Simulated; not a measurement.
# SiO2: a single-point run

Wanted: field gradients for SiO2.

Program: an electronic-structure code. Level of theory: DFT, PBE, plane-wave PAW, default files, scalar-relativistic. These are calculated values, not measurements.

### Step 1. Starting point

It takes space group Ia-3d (No. 230, cubic). The conventional cell has a = 10.131 Å, b = 10.131 Å, c = 10.131 Å, α = 90.00°, β = 90.00°, γ = 90.00°. Around Si (site symmetry -4) lie 4 O at 1.61 Å. O (site symmetry 2) has 2 Si at 1.61 Å as nearest neighbours.

Coordinates:

```cif
data_structure
_symmetry_space_group_name_H-M 'Ia-3d'
_symmetry_Int_Tables_number 230
_cell_length_a 10.1309
_cell_length_b 10.1309
_cell_length_c 10.1309
_cell_angle_alpha 90.000
_cell_angle_beta 90.000
_cell_angle_gamma 90.000
_cell_volume 1039.77
loop_
_atom_site_label
_atom_site_type_symbol
_atom_site_symmetry_multiplicity
_atom_site_Wyckoff_symbol
_atom_site_fract_x
_atom_site_fract_y
_atom_site_fract_z
_atom_site_occupancy
Si1 Si 24 d 0.75000 0.12500 0.00000 1
O1 O 48 g 0.37500 0.28227 0.03227 1
```

### Step 2. The calculation

File input.yaml:

```yaml
crystal:
  lattice:
    - [-5.0654257622, 5.0654257622, 5.0654257622]
    - [5.0654257622, -5.0654257622, 5.0654257622]
    - [5.0654257622, 5.0654257622, -5.0654257622]
  atoms:
    - { symbol: Si, position: [0.125, 0.75, 0.875] }
    - { symbol: Si, position: [0.75, 0.375, 0.625] }
    - { symbol: Si, position: [0.625, 0.375, 0.25] }
    - { symbol: Si, position: [0.75, 0.875, 0.125] }
    - { symbol: Si, position: [0.125, 0.875, 0.25] }
    - { symbol: Si, position: [0.25, 0.125, 0.875] }
    - { symbol: Si, position: [0.875, 0.125, 0.75] }
    - { symbol: Si, position: [0.375, 0.625, 0.75] }
    - { symbol: Si, position: [0.375, 0.25, 0.625] }
    - { symbol: Si, position: [0.875, 0.25, 0.125] }
    - { symbol: Si, position: [0.25, 0.625, 0.375] }
    - { symbol: Si, position: [0.625, 0.75, 0.375] }
    - { symbol: O, position: [0.31454686, 0.40727343, 0.65727343] }
    - { symbol: O, position: [0.34272657, 0.68545314, 0.59272657] }
    - { symbol: O, position: [0.25, 0.65727343, 0.84272657] }
    - { symbol: O, position: [0.40727343, 0.25, 0.09272657] }
    - { symbol: O, position: [0.15727343, 0.90727343, 0.81454686] }
    - { symbol: O, position: [0.25, 0.09272657, 0.40727343] }
    - { symbol: O, position: [0.59272657, 0.34272657, 0.68545314] }
    - { symbol: O, position: [0.15727343, 0.75, 0.34272657] }
    - { symbol: O, position: [0.90727343, 0.81454686, 0.15727343] }
    - { symbol: O, position: [0.40727343, 0.65727343, 0.31454686] }
    - { symbol: O, position: [0.75, 0.34272657, 0.15727343] }
    - { symbol: O, position: [0.59272657, 0.75, 0.90727343] }
    - { symbol: O, position: [0.65727343, 0.84272657, 0.25] }
    - { symbol: O, position: [0.34272657, 0.15727343, 0.75] }
    - { symbol: O, position: [0.90727343, 0.59272657, 0.75] }
    - { symbol: O, position: [0.65727343, 0.31454686, 0.40727343] }
    - { symbol: O, position: [0.09272657, 0.40727343, 0.25] }
    - { symbol: O, position: [0.09272657, 0.18545314, 0.84272657] }
    - { symbol: O, position: [0.75, 0.90727343, 0.59272657] }
    - { symbol: O, position: [0.84272657, 0.25, 0.65727343] }
    - { symbol: O, position: [0.18545314, 0.84272657, 0.09272657] }
    - { symbol: O, position: [0.81454686, 0.15727343, 0.90727343] }
    - { symbol: O, position: [0.84272657, 0.09272657, 0.18545314] }
    - { symbol: O, position: [0.68545314, 0.59272657, 0.34272657] }
kpoints:
  mp_grid: { grid: [4, 4, 4] }
scf:
  occupations: { method: fixed }
  max_iter: 80
hamiltonian:
  xc: pbe
  pseudopotentials: { kind: paw }
output:
  forces: true
  stress: true
  populations: true
  efg: { quadrupole_moments_barn: { O: -0.02558 }, contact_densities: true }
```

On the command line:

```console
$ dft run input.yaml --threads 1 --pin off --max-ram 2560MiB --backend cpu --events-out ev --progress --plain --runs-dir out
```

**Question.** How will this run end, and is anything wrong with its input?

The run converged and reported no error. Convergence says nothing about whether the input makes sense.

Fixed occupations are right only where a gap separates filled from empty bands at every k-point. This system has one (5.83 eV on the mesh), so they are sound here.

The occupations need no remedy; a run with other occupations serves as a check.

Timing: of two timed runs behind this (inputs of 36 atoms), the shorter needed 63 s of wall time and the longer 69 s, on one thread of Arm Neoverse V1. The hosts were shared, and the program was a development build.
